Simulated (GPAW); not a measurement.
Here is a GPAW 26.7.0 calculation.

The input run.py:

```python
import json
import numpy as np
from ase import Atoms
from ase.calculators.mixing import SumCalculator
from ase.constraints import FixSymmetry
from ase.filters import FrechetCellFilter
from ase.io import read, write
from ase.optimize import BFGS
from dftd3.ase import DFTD3
from phonopy import Phonopy
from phonopy.structure.atoms import PhonopyAtoms
from gpaw import GPAW, PW, setup_paths

setup_paths.insert(0, '.')

atoms = read('POSCAR')
atoms.set_initial_magnetic_moments([1.0, -1.0])

calc = GPAW(mode=PW(600),
            xc='PBEsol',
            kpts={'size': (8, 8, 8), 'gamma': True},
            occupations={'name': 'fermi-dirac', 'width': 0.05},
            nbands=27,
            convergence={'density': 1e-06, 'eigenstates': 1e-09},
            maxiter=150,
            txt='gpaw.txt')
atoms.calc = SumCalculator([calc, DFTD3(method='pbesol', damping='d3zero')])
atoms.set_constraint(FixSymmetry(atoms))
BFGS(FrechetCellFilter(atoms), trajectory='relax.traj', logfile='-').run(fmax=0.005, steps=40)
atoms.set_constraint()
energy = atoms.get_potential_energy()
forces = atoms.get_forces()
stress = atoms.get_stress()
calc.write('gs.gpw')
write('result.traj', atoms)
print('Cell:', atoms.cell.cellpar().round(4))
print(atoms.get_scaled_positions().round(5))

def force_constants(scale):
    unit = PhonopyAtoms(symbols=atoms.get_chemical_symbols(), cell=atoms.cell[:] * scale**(1 / 3),
                        scaled_positions=atoms.get_scaled_positions(),
                        magnetic_moments=atoms.get_initial_magnetic_moments())
    ph = Phonopy(unit, supercell_matrix=np.diag([1, 1, 1]), primitive_matrix=np.eye(3), symprec=1e-4)
    ph.generate_displacements(distance=0.03)
    forces = []
    for i, sc in enumerate(ph.supercells_with_displacements):
        a = Atoms(sc.symbols, cell=sc.cell, scaled_positions=sc.scaled_positions, pbc=True,
                  magmoms=sc.magnetic_moments)
        c = GPAW(mode=PW(510),
                 xc='PBEsol',
                 kpts={'size': (8, 8, 8), 'gamma': True},
                 occupations={'name': 'fermi-dirac', 'width': 0.05},
                 nbands=27,
                 convergence={'density': 1e-06, 'eigenstates': 1e-09},
                 maxiter=150,
                 txt=f'disp-{scale:.3f}-{i:02d}.txt')
        a.calc = SumCalculator([c, DFTD3(method='pbesol', damping='d3zero')])
        f = a.get_forces()
        forces.append(f - f.mean(axis=0))
        print(f'displacement {i}: drift', f.mean(axis=0).round(5), flush=True)
    ph.forces = forces
    ph.produce_force_constants()
    ph.symmetrize_force_constants()
    return ph

qpoints = [[0.0, 0.0, 0.0]]
results = {}
for scale in [0.99, 1.0, 1.01]:
    ph = force_constants(scale)
    ph.run_qpoints(qpoints)
    nu = ph.qpoints.frequencies * 33.35641  # THz to cm^-1
    results[f'{scale:.3f}'] = nu.tolist()
    for qp, f in zip(qpoints, nu):
        print(scale, np.round(qp, 4), f.round(2))

lo, mid, hi = (np.array(results[x]) for x in ('0.990', '1.000', '1.010'))
gamma = np.where(abs(mid) > 5, -(hi - lo) / (np.log(1.01 / 0.99) * np.where(abs(mid) > 5, mid, 1)), 0)
results['gamma'] = gamma.tolist()
print('Mode Grueneisen parameters:')
print(gamma.round(3))
json.dump(results, open('phonons.json', 'w'))
```

File POSCAR:

```
TiNi
1.0
    2.9880661300      0.0000000000      0.0000000000
    0.0000000000      2.9880661300      0.0000000000
    0.0000000000      0.0000000000      2.9880661300
Ni Ti
1 1
Direct
    0.0000000000      0.0000000000      0.0000000000
    0.5000000000      0.5000000000      0.5000000000
```

Potentials or basis: PAW data sets generated in the run's folder for this functional, pw.

The run is started by

```console
$ gpaw-setup -f PBEsol Ni Ti
$ OMP_NUM_THREADS=1 python run.py
```

What does it give for the highest phonon frequency at Γ?

227 cm⁻¹.

Predict the dispersion energy per atom.

-0.369 eV.

Predict the space group after relaxing (to 0.05 Å).

Pm-3m (No. 221).

Mode Grüneisen parameters of phonons at Γ, in order of frequency: 2.37, 2.37, 2.37

Caveat: the density grid can change from cell to cell, which puts small steps into energies and stress.

The GPAW run behind this (2 atoms in its input) took 7.4 min of wall time on one thread of AMD EPYC 7B13 (Zen 3). The host was shared with other jobs.
